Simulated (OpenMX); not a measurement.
Runs of OpenMX 3.8.5 on MoW. The structure is orthorhombic, space group Cmmm (No. 65). Conventional cell: a = 3.159 Å, b = 4.469 Å, c = 4.487 Å, α = 90.00°, β = 90.00°, γ = 90.00°. W (site symmetry mmm) has 4 W at 2.74 Å and 4 Mo at 2.74 Å as nearest neighbours. Mo (site symmetry mmm) has 4 Mo at 2.74 Å and 4 W at 2.74 Å as nearest neighbours. The cell comes from a database or a generator and needn't be the stable form of this composition.

```csv
level,gap on the mesh (eV),pressure (GPa)
PBE+D3,none,-4.0
PBE+D3(BJ),none,-3.2
PBE,none,(a)
PBE+D4,none,-2.3
```

Alike in all rows: task single point; potentials or basis OpenMX 2013 PBE set, W7.0-s3p2d2f1, Mo7.0-s3p2d2, grid cutoff 400 Ry; no spin polarisation; cell as given; k mesh 7 × 7 × 5; smearing fermi-dirac 0.05 eV.

Problem. Estimate the missing entries.

Solution. (a) 4.2.

Caveats: the basis of atomic orbitals isn't converged, which shifts pressures, moduli and gaps; pairwise dispersion overbinds metals, which lowers pressure and volume (some runs).

A k mesh can miss the band edges, and the runs leave out spin-orbit coupling on Mo, W.

A gap of «none» marks a metal or a gap under the smearing width.

Wall time of the runs with 2 atoms in the input: PBE+D3 single point, 9.9 min; PBE single point, 10 min; PBE+D3(BJ) single point, 10 min; PBE+D4 single point, 10 min. They ran on one thread of Intel Xeon at 2.5 GHz (Skylake/Cascade Lake). This isn't a like-for-like benchmark. The hosts were shared with other jobs, which can slow a run.
